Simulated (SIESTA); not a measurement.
CuO under changes of volume

One of the cells (11.274 Å³/atom); the others are scaled copies at fixed shape and fractional positions:

```xyz
4
Lattice="2.0042 -2.1678 0.0000 2.0042 2.1678 0.0000 0.0000 0.0000 5.1901" Properties=species:S:1:pos:R:3 pbc="T T T"
Cu    1.0021   -1.0839    0.0000
Cu    1.0021    1.0839    2.5950
O     2.0042    0.0000    1.2975
O     2.0042    0.0000    3.8926
```

Measurements of this composition are mostly on another form, of space group No. 15.

```yaml
Program: SIESTA 5.4.2
Functional: PBEsol
Potentials_or_basis: PseudoDojo 0.4 standard (PBEsol files)
Basis: DZP (energy shift 0.003 Ry; two zetas on semicore shells)
Grid_cutoff: 800 Ry
Energy_shift: 0.003 Ry
k_mesh: 9 × 9 × 5
Occupations: fermi-dirac, width 0.05 eV
Spin: no spin polarisation
```

```csv
volume (Å³/atom),energy over the lowest point (meV/atom),pressure (GPa)
10.390,5.61,6.0
10.611,?,?
10.832,0.00,-1.5
11.274,12.83,-7.5
11.496,24.95,-10.0
11.717,40.30,-12.2
```

Question: What does the run at 10.611 Å³/atom give?

Answer: Energy over the lowest point 0.19 meV/atom; pressure 1.9 GPa.

Worked out: A Birch-Murnaghan fit of order 3 (a polynomial in V^(-2/3)) to the other rows has its minimum at 10.73 Å³/atom with B0 = V·E''(V) = 170 GPa and B' = 4.7 at fixed shape and positions, which overstates the stiffness. It gives 0.23 meV/atom at 10.611 Å³/atom, against the run's 0.19, and -dE/dV = 2.0 GPa, against 1.9.

Energies are extrapolated to zero smearing.

Caveats: short orbitals over semicore shells can move pressures by several GPa; the basis of atomic orbitals isn't converged, which shifts pressures, moduli and gaps; the run has no spin polarisation.

Run times: 6 timed runs behind this (PBEsol single point; inputs of 4 atoms) took 43 to 46 s of wall time each (median 44 s), on one thread of Arm Neoverse V2. Launch command of the longest: `siesta < CuO.fdf > CuO.out 2>&1`. The hosts were shared, so the times are rough.
